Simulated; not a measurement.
# LaCoO3 (R-3c): equation of state

The task here is to estimate one member of a computed series from the others.

Method: DFT PBE, scalar-relativistic, plane waves, PAW.

**The structure to begin with**

It takes space group R-3c (No. 167, trigonal). The conventional cell has a = 5.492 Å, b = 5.492 Å, c = 13.136 Å, α = 90.00°, β = 90.00°, γ = 120.00°. La (site symmetry 32) is surrounded by 9 O at 2.43 to 2.72 Å. Co (site symmetry -3) has 6 O at 1.95 Å as nearest neighbours. Around O (site symmetry 2) lie 2 Co at 1.95 Å and 3 La at 2.43 to 2.72 Å.

Coordinates:

```
CELL_PARAMETERS angstrom
2.74598 1.58539 4.37883
-2.74598 1.58539 4.37883
0.00000 -3.17079 4.37883
ATOMIC_POSITIONS crystal
La 0.25000 0.25000 0.25000
La 0.75000 0.75000 0.75000
Co 0.00000 0.00000 0.00000
Co 0.50000 0.50000 0.50000
O 0.19187 0.30813 0.75000
O 0.75000 0.19187 0.30813
O 0.30813 0.75000 0.19187
O 0.80813 0.69187 0.25000
O 0.25000 0.80813 0.69187
O 0.69187 0.25000 0.80813
```

An earlier run at PBE left this cell at 11.438 Å³/atom and 0.02 GPa (6×6×6 mesh).

Volume factors to run: 0.980, 1.020, 0.960, 1.040.

Set-up of the first run:

File input.yaml:

```yaml
crystal:
  lattice:
    - [2.7275505571, 1.5747520484, 4.3494401925]
    - [-2.7275505571, 1.5747520484, 4.3494401925]
    - [0.0, -3.1495040967, 4.3494401925]
  atoms:
    - { symbol: La, position: [0.25, 0.25, 0.25] }
    - { symbol: La, position: [0.75, 0.75, 0.75] }
    - { symbol: Co, position: [0.0, 0.0, 0.0], spin: 1.36 }
    - { symbol: Co, position: [0.5, 0.5, 0.5], spin: 1.36 }
    - { symbol: O, position: [0.1918684922, 0.3081315078, 0.75] }
    - { symbol: O, position: [0.75, 0.1918684922, 0.3081315078] }
    - { symbol: O, position: [0.3081315078, 0.75, 0.1918684922] }
    - { symbol: O, position: [0.8081315078, 0.6918684922, 0.25] }
    - { symbol: O, position: [0.25, 0.8081315078, 0.6918684922] }
    - { symbol: O, position: [0.6918684922, 0.25, 0.8081315078] }
basis:
  ecutwfc: 420
  ecutrho_ratio: 4
kpoints:
  mp_grid: { grid: [6, 6, 6] }
hamiltonian:
  xc: pbe
scf:
  occupations: { method: gaussian, width: 0.05 }
output:
  forces: true
  stress: true
  eigenvalues: true
  populations: true
magnetization:
  spin_polarized: true
relax:
  f_tol: 0.01
  max_steps: 40
  cell: { stress_tol: 0.1, fix: [volume] }
```

Launch:

```bash
dft run input.yaml --threads 4 --pin off --max-ram 10240MiB --backend cpu --events-out ev --progress --plain --runs-dir out
```

Among the steps run: At 0.980 of the relaxed volume; Scaling the volume by 1.020; Scaling the volume by 0.960; Volume × 1.040.

One of the session's tables, all rows but one given; the rest of the session is left out.

It belongs to the step «The fit». 

| volume (Å³/atom) | energy (meV/atom) | pressure (GPa) | moment of atom 3 (μB) |
| --- | --- | --- | --- |
| 10.980 | 7.06 | 5.69 | 0.48 |
| 11.209 | 2.59 | 3.56 | 1.18 |
| 11.438 | 0.00 | 0.02 | 1.24 |
| 11.667 | ? | ? | ? |
| 11.895 | 8.94 | -6.07 | 1.29 |

Q: Estimate the row for volume (Å³/atom) = 11.667 from the others.

Worked estimate for «energy (meV/atom)». A straight line through the neighbours (11.438, 0.00) and (11.895, 8.94) gives 0.00 + (8.94 − 0.00) × (11.667 − 11.438) / (11.895 − 11.438) = 4.48; a parabola fitted to 3 rows on both sides gives 2.13.

**Answer.** energy (meV/atom): 2.26; pressure (GPa): -3.19; moment of atom 3 (μB): 1.26. In «energy (meV/atom)» the line misses by +2.22 and the parabola by -0.13.

To keep in mind: Warnings in the runs' records: stability check not made.

Timing: 5 of the runs behind this (inputs of 10 atoms) took 25 to 30 s of wall time each (median 29 s), on 4 threads of Intel Xeon 6975P-C (Granite Rapids). The hosts were shared with other jobs. The program was a development build.
